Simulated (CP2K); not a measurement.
# As2Ru (Anduoite) (Pnnm) in CP2K: band structure with LDA

Aim: the band structure of As2Ru (Anduoite) with LDA.

All numbers are computed with CP2K 2026.2; they aren't measurements. Logs are shortened: lines on timing, memory, paths and dates and some standing lists are left out, and cuts for length are marked.

### 1 The crystal as given

It takes space group Pnnm (No. 58, orthorhombic). Conventional cell: a = 5.428 Å, b = 6.183 Å, c = 2.969 Å, α = 90.00°, β = 90.00°, γ = 90.00°. Ru (site symmetry 2/m) has 6 As at 2.45 to 2.47 Å as nearest neighbours. As (site symmetry m) is surrounded by 3 Ru at 2.45 to 2.47 Å and 1 As at 2.48 Å.

### 2 Band structure, LDA

as2ru_bands.inp reads:

```
&GLOBAL
  PROJECT as2ru_bands
  RUN_TYPE ENERGY_FORCE
  PRINT_LEVEL LOW
&END GLOBAL
&FORCE_EVAL
  METHOD QS
  STRESS_TENSOR ANALYTICAL
  &DFT
    BASIS_SET_FILE_NAME BASIS_MOLOPT_UZH
    POTENTIAL_FILE_NAME GTH_POTENTIALS
    &MGRID
      CUTOFF 450
      REL_CUTOFF 60
      NGRIDS 4
    &END MGRID
    &QS
      METHOD GPW
      EPS_DEFAULT 1.0E-10
    &END QS
    &KPOINTS
      SCHEME MONKHORST-PACK 5 5 9
      GAMMA_CENTERED T
      SYMMETRY T
      SYMMETRY_BACKEND SPGLIB
    &END KPOINTS
    &SCF
      SCF_GUESS ATOMIC
      EPS_SCF 1.0E-6
      MAX_SCF 100
      ADDED_MOS 24
      CHOLESKY OFF
      EPS_EIGVAL 1.0E-7
      &DIAGONALIZATION ON
        ALGORITHM STANDARD
      &END DIAGONALIZATION
      &MIXING ON
        METHOD BROYDEN_MIXING
        ALPHA 0.4
        BETA 1.5
        NBUFFER 8
      &END MIXING
      &SMEAR ON
        METHOD FERMI_DIRAC
        ELECTRONIC_TEMPERATURE 580.23
      &END SMEAR
    &END SCF
    &XC
      &XC_FUNCTIONAL
        &LDA_X
        &END LDA_X
        &LDA_C_PW
        &END LDA_C_PW
      &END XC_FUNCTIONAL
    &END XC
    &PRINT
      &KPOINTS ON
      &END KPOINTS
      &MULLIKEN ON
      &END MULLIKEN
      &MO ON
        ENERGIES T
        OCCUPATION_NUMBERS T
        &EACH
          QS_SCF 0
        &END EACH
        ADD_LAST NUMERIC
      &END MO
      &BAND_STRUCTURE
        FILE_NAME bands.bs
        ADDED_MOS 2
        &KPOINT_SET
          UNITS B_VECTOR
          NPOINTS 10
          SPECIAL_POINT GAMMA 0.00000000 0.00000000 0.00000000
          SPECIAL_POINT X 0.00000000 0.00000000 0.50000000
          SPECIAL_POINT S 0.50000000 0.00000000 0.50000000
          SPECIAL_POINT Y 0.50000000 0.00000000 0.00000000
          SPECIAL_POINT GAMMA 0.00000000 0.00000000 0.00000000
          SPECIAL_POINT Z 0.00000000 0.50000000 0.00000000
          SPECIAL_POINT U 0.00000000 0.50000000 0.50000000
          SPECIAL_POINT R 0.50000000 0.50000000 0.50000000
          SPECIAL_POINT T 0.50000000 0.50000000 0.00000000
          SPECIAL_POINT Z 0.00000000 0.50000000 0.00000000
        &END KPOINT_SET
        &KPOINT_SET
          UNITS B_VECTOR
          NPOINTS 10
          SPECIAL_POINT Y 0.50000000 0.00000000 0.00000000
          SPECIAL_POINT T 0.50000000 0.50000000 0.00000000
        &END KPOINT_SET
        &KPOINT_SET
          UNITS B_VECTOR
          NPOINTS 10
          SPECIAL_POINT U 0.00000000 0.50000000 0.50000000
          SPECIAL_POINT X 0.00000000 0.00000000 0.50000000
        &END KPOINT_SET
        &KPOINT_SET
          UNITS B_VECTOR
          NPOINTS 10
          SPECIAL_POINT S 0.50000000 0.00000000 0.50000000
          SPECIAL_POINT R 0.50000000 0.50000000 0.50000000
        &END KPOINT_SET
      &END BAND_STRUCTURE
    &END PRINT
  &END DFT
  &SUBSYS
    &CELL
      ABC 5.4279000000 6.1834000000 2.9685000000
      ALPHA_BETA_GAMMA 90.0000000000 90.0000000000 90.0000000000
      PERIODIC XYZ
    &END CELL
    &COORD
      SCALED
      Ru  0.5000000000 0.5000000000 0.5000000000
      Ru  0.0000000000 0.0000000000 0.0000000000
      As  0.3300000000 0.8666000000 0.5000000000
      As  0.6700000000 0.1334000000 0.5000000000
      As  0.8300000000 0.6334000000 0.0000000000
      As  0.1700000000 0.3666000000 0.0000000000
    &END COORD
    &KIND Ru
      BASIS_SET TZVP-MOLOPT-PBE-GTH-q16
      POTENTIAL GTH-PADE-q16
    &END KIND
    &KIND As
      BASIS_SET TZVP-MOLOPT-PBE-GTH-q5
      POTENTIAL GTH-PADE-q5
    &END KIND
    &PRINT
      &ATOMIC_COORDINATES ON
      &END ATOMIC_COORDINATES
      &CELL ON
      &END CELL
    &END PRINT
  &END SUBSYS
  &PRINT
    &FORCES ON
    &END FORCES
    &STRESS_TENSOR ON
    &END STRESS_TENSOR
  &END PRINT
&END FORCE_EVAL
```

Potentials or basis: GTH_POTENTIALS Ru GTH-PADE-q16, As GTH-PADE-q5; TZVP-MOLOPT-PBE-GTH basis.

On the command line:

```sh
$ OMP_NUM_THREADS=1 mpirun -n 3 cp2k.psmp -i as2ru_bands.inp -o as2ru_bands.out
```

as2ru_bands.out:

```text

 CP2K| version string:                                       CP2K version 2026.2
 CP2K| Input file name                                           as2ru_bands.inp

 GLOBAL| Force Environment number                                              1
 GLOBAL| Basis set file name                                    BASIS_MOLOPT_UZH
 GLOBAL| Potential file name                                      GTH_POTENTIALS
 GLOBAL| MM Potential file name                                     MM_POTENTIAL
 GLOBAL| Coordinate file name                                      __STD_INPUT__
 GLOBAL| Method name                                                        CP2K
 GLOBAL| Project name                                                as2ru_bands
 GLOBAL| Run type                                                   ENERGY_FORCE
 GLOBAL| FFT library                                                       FFTW3
 GLOBAL| Diagonalization library                                       ScaLAPACK
 GLOBAL| Cholesky decomposition library                                ScaLAPACK
 GLOBAL| DGEMM library                                                      BLAS
 GLOBAL| Direct generalized diagonalization requested                          F
 GLOBAL| Matrix multiplication library                                 ScaLAPACK
 GLOBAL| Global print level                                                  LOW
 GLOBAL| Total number of message passing processes                             3
 GLOBAL| Number of threads for this process                                    1
 GLOBAL| CPU model name                                                  UNKNOWN

 CELL| Volume [angstrom^3]:                                            99.631400
 CELL| Vector a [angstrom]:       5.428     0.000     0.000   |a| =     5.427900
 CELL| Vector b [angstrom]:       0.000     6.183     0.000   |b| =     6.183400
 CELL| Vector c [angstrom]:       0.000     0.000     2.969   |c| =     2.968500
 CELL| Angle (b,c), alpha [degree]:                                    90.000000
 CELL| Angle (a,c), beta  [degree]:                                    90.000000
 CELL| Angle (a,b), gamma [degree]:                                    90.000000
 CELL| Numerically orthorhombic:                                             YES
 CELL| Periodicity                                                           XYZ

 CELL_REF| Volume [angstrom^3]:                                        99.631400
 CELL_REF| Vector a [angstrom     5.428     0.000     0.000   |a| =     5.427900
 CELL_REF| Vector b [angstrom     0.000     6.183     0.000   |b| =     6.183400
 CELL_REF| Vector c [angstrom     0.000     0.000     2.969   |c| =     2.968500
 CELL_REF| Angle (b,c), alpha [degree]:                                90.000000
 CELL_REF| Angle (a,c), beta  [degree]:                                90.000000
 CELL_REF| Angle (a,b), gamma [degree]:                                90.000000
 CELL_REF| Numerically orthorhombic:                                         YES
 CELL_REF| Periodicity                                                       XYZ

[... 9 lines left out ...]

  Total number of            - Atomic kinds:                                   2
                             - Atoms:                                          6
                             - Shell sets:                                     6
                             - Shells:                                        50
[... 925 lines left out ...]
 MO| Sum:                                                              51.999992
 MO| E(Fermi):            0.358567 a.u.          9.757108 eV

 [... the levels of further k-points ...]

 !-----------------------------------------------------------------------------!
                     Mulliken Population Analysis

 #  Atom  Element  Kind  Atomic population                           Net charge
       1     Ru       1         17.072560                             -1.072560
       2     Ru       1         17.072557                             -1.072557
       3     As       2          4.463721                              0.536279
       4     As       2          4.463721                              0.536279
       5     As       2          4.463721                              0.536279
       6     As       2          4.463720                              0.536280
 # Total charge                             52.000000                 -0.000000

 !-----------------------------------------------------------------------------!

 KPOINTS| Band Structure Calculation
 KPOINTS| Number of k-point sets                                               4
 KPOINTS| Number of added MOs/bands                                            2
 KPOINTS| Number of k-points in set    1                                      91
 KPOINTS| In units of b-vector [2pi/Bohr]
 KPOINTS| Special point     1       GAMMA     0.000000     0.000000     0.000000
 KPOINTS| Special point     2           X     0.000000     0.000000     0.500000
 KPOINTS| Special point     3           S     0.500000     0.000000     0.500000
 KPOINTS| Special point     4           Y     0.500000     0.000000     0.000000
 KPOINTS| Special point     5       GAMMA     0.000000     0.000000     0.000000
 KPOINTS| Special point     6           Z     0.000000     0.500000     0.000000
 KPOINTS| Special point     7           U     0.000000     0.500000     0.500000
 KPOINTS| Special point     8           R     0.500000     0.500000     0.500000
 KPOINTS| Special point     9           T     0.500000     0.500000     0.000000
 KPOINTS| Special point    10           Z     0.000000     0.500000     0.000000
 KPOINTS| Number of k-points in set    2                                      11
 KPOINTS| In units of b-vector [2pi/Bohr]
 KPOINTS| Special point     1           Y     0.500000     0.000000     0.000000
 KPOINTS| Special point     2           T     0.500000     0.500000     0.000000
 KPOINTS| Number of k-points in set    3                                      11
 KPOINTS| In units of b-vector [2pi/Bohr]
 KPOINTS| Special point     1           U     0.000000     0.500000     0.500000
 KPOINTS| Special point     2           X     0.000000     0.000000     0.500000
 KPOINTS| Number of k-points in set    4                                      11
 KPOINTS| In units of b-vector [2pi/Bohr]
 KPOINTS| Special point     1           S     0.500000     0.000000     0.500000
 KPOINTS| Special point     2           R     0.500000     0.500000     0.500000

 ENERGY| Total FORCE_EVAL ( QS ) energy [hartree]           -215.142245286739239

 FORCES| Atomic forces [hartree/bohr]
 FORCES|   Atom     x               y               z               |f|
 FORCES|      1  7.14830335E-10  1.49051587E-09 -3.54422980E-09   3.91077804E-09
 FORCES|      2  1.56401238E-09  4.98508925E-09  2.56981633E-09   5.82247417E-09
 FORCES|      3 -6.32846248E-05 -2.89140556E-03  2.49594765E-10   2.89209804E-03
 FORCES|      4  6.32931266E-05  2.89140256E-03  2.50098584E-10   2.89209523E-03
 FORCES|      5 -6.32588002E-05  2.89140511E-03  2.59816718E-10   2.89209702E-03
 FORCES|      6  6.32526619E-05 -2.89140858E-03  2.59280968E-10   2.89210036E-03
 FORCES| Sum     4.64234352E-09  4.17339904E-12  4.43775650E-11
 FORCES| Total atomic force                                       4.64255750E-09

 STRESS| Analytical stress tensor [bar]
 STRESS|                        x                   y                   z
 STRESS|      x       -2.36995859854E+04   1.00477213897E-01  -2.87779016346E-06
 STRESS|      y        1.00477213897E-01  -3.75475616091E+04   9.31183811365E-04
 STRESS|      z       -2.87779016346E-06   9.31183811365E-04  -2.10707321481E+04
 STRESS| 1/3 Trace                                            -2.74392932475E+04
 STRESS| Determinant                                          -1.87500367896E+13

 STRESS| Eigenvectors and eigenvalues of the analytical stress tensor [bar]
 STRESS|                        1                   2                   3
 STRESS| Eigenvalues  -3.75475616098E+04  -2.36995859846E+04  -2.10707321481E+04
 STRESS|      x          -0.000007255733      0.999999999974     -0.000000001093
 STRESS|      y           0.999999999974      0.000007255733      0.000000056515
 STRESS|      z          -0.000000056515      0.000000001092      1.000000000000
```

It took 29 s on 3 MPI ranks of Arm Neoverse V1, shared host.

What came out:

| Property | Result |
| --- | --- |
| Free energy | -5854.3182 eV |
| Pressure | -2.7 GPa |
| Largest force | 0.149 eV/Å |
| Band gap along the path | 0.50 eV, indirect (least direct gap 1.10 eV) |
| Mulliken charges | Ru -1.07; As +0.54 e |

Forces in eV/Å, atoms in the order of the input:
```
Ru   0.000  0.000  0.000
Ru   0.000  0.000  0.000
As  -0.003 -0.149  0.000
As   0.003  0.149  0.000
As  -0.003  0.149  0.000
As   0.003 -0.149  0.000
```

Stress tensor (GPa, compression positive):
```
-2.37  0.00  0.00
 0.00 -3.75  0.00
 0.00  0.00 -2.11
```

Levels at the corners of the path, in eV from the valence-band top:
| point | band 23 | band 24 | band 25 | band 26 | band 27 | band 28 | band 29 | band 30 |
| --- | --- | --- | --- | --- | --- | --- | --- | --- |
| Γ | -0.99 | -0.49 | -0.31 | -0.16 | 2.14 | 2.77 | 3.81 | 3.83 |
| X | -1.08 | -1.08 | -0.55 | -0.55 | 1.16 | 1.16 | 2.74 | 2.74 |
| S | -1.60 | -1.60 | -0.91 | -0.91 | 1.80 | 1.80 | 2.85 | 2.85 |
| Y | -0.84 | -0.84 | -0.34 | -0.34 | 3.53 | 3.53 | 4.24 | 4.24 |
| Γ | -0.99 | -0.49 | -0.31 | -0.16 | 2.14 | 2.77 | 3.81 | 3.83 |
| Z | -0.40 | -0.40 | -0.35 | -0.35 | 3.02 | 3.02 | 3.31 | 3.31 |
| U | -1.57 | -1.57 | -0.08 | -0.08 | 1.21 | 1.21 | 1.37 | 1.37 |
| R | -1.34 | -1.34 | -0.08 | -0.08 | 1.31 | 1.31 | 2.95 | 2.95 |
| T | -0.66 | -0.66 | -0.23 | -0.23 | 2.06 | 2.06 | 4.36 | 4.36 |
| Z | -0.40 | -0.40 | -0.35 | -0.35 | 3.02 | 3.02 | 3.31 | 3.31 |
| Y | -0.84 | -0.84 | -0.34 | -0.34 | 3.53 | 3.53 | 4.24 | 4.24 |
| T | -0.66 | -0.66 | -0.23 | -0.23 | 2.06 | 2.06 | 4.36 | 4.36 |
| U | -1.57 | -1.57 | -0.08 | -0.08 | 1.21 | 1.21 | 1.37 | 1.37 |
| X | -1.08 | -1.08 | -0.55 | -0.55 | 1.16 | 1.16 | 2.74 | 2.74 |
| S | -1.60 | -1.60 | -0.91 | -0.91 | 1.80 | 1.80 | 2.85 | 2.85 |
| R | -1.34 | -1.34 | -0.08 | -0.08 | 1.31 | 1.31 | 2.95 | 2.95 |

Caveat: Mulliken charges move with the basis; the basis of atomic orbitals isn't converged, which shifts pressures, moduli and gaps.
